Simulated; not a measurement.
Crystal: GaSe.

```xyz
4
Lattice="1.8871 1.0895 8.7047 -1.8871 1.0895 8.7047 0.0000 -2.1790 8.7047" Properties=species:S:1:pos:R:3 pbc="T T T"
Se    0.0000    0.0000   15.0411
Se    0.0000    0.0000   19.7859
Ga    0.0000    0.0000   24.9008
Ga    0.0000    0.0000    1.2225
```

Measurements of this composition are mostly on another form, of space group No. 187.

Base run:

| Property | Result |
| --- | --- |
| Program | unnamed code |
| Functional | PBEsol |
| Potentials or basis | built-in PAW |
| Cutoff | 420 eV (not typed: the program's choice for these potentials) |
| k mesh | 8 × 8 × 8 |
| Occupations | fermi-dirac, width 0.05 eV |
| Spin | no spin polarisation |

Its results: band gap on the k mesh 1.26 eV, direct; pressure -0.5 GPa; largest force 0.052 eV/Å.

The run is repeated on the same cell with these changes: functional from PBEsol to LDA. What comes out?

Band gap on the k mesh 1.11 eV, direct; pressure -2.3 GPa; largest force 0.140 eV/Å.

LDA binds more tightly than PBEsol, so the same cell stands under less pressure.

Caveats: the PAW data sets come from PBE, with cores solved anew for the run's functional, which leaves a small shift of forces and pressure.

Wall times with 4 atoms in the input: PBEsol single point, 15 s; LDA band structure, 57 s. They ran on one thread of Intel Xeon at 2.3 GHz. The times give a sense of scale, and aren't a controlled comparison. The hosts were shared, so the times are rough. The program was a development build.
